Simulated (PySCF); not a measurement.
AlAs, 2 atoms in the cell. Symmetry: F-43m, No. 216, cubic system. The conventional cell has a = 5.661 Å, b = 5.661 Å, c = 5.661 Å, α = 90.00°, β = 90.00°, γ = 90.00°. As (site symmetry -43m) has 4 Al at 2.45 Å as nearest neighbours. Al (site symmetry -43m) has 4 As at 2.45 Å as nearest neighbours. 

```yaml
Program: PySCF 2.14.0
Task: band structure
Functional: PBEsol
Potentials_or_basis: DZVP-MOLOPT-SR/GTH-PBE (potentials made for PBE)
k_mesh: 5 × 5 × 5
Occupations: fermi-dirac, width 0.05 eV
Spin: no spin polarisation
Symmetry: yes
Density_cutoff: 50 Ha
Exponents_discarded_below_exp_to_discard: 0.02 1/bohr^2
Band_path: GXWKGLUWLK,UX
Potentials: Al GTH-PBE-q3, As GTH-PBE-q5
conv_tol: 1e-07 Ha
max_cycle: 60
Coulomb_method: multigrid
```

Potentials or basis: DZVP-MOLOPT-SR/GTH-PBE (potentials made for PBE).

Command:

```sh
$ OMP_NUM_THREADS=4 python -u run.py > log
```

Hardware: 4 threads of Intel(R) Xeon(R) Processor @ 2.50GHz (Skylake/Cascade Lake) (shared host).

**Question.** How long does it take, and how much memory?

**Answer.** Wall time 47 s on 4 threads of Intel(R) Xeon(R) Processor @ 2.50GHz (Skylake/Cascade Lake), with other jobs on the host, peak memory 1.1 GiB. Counts: scf iterations 5, basis 26, k points 10.
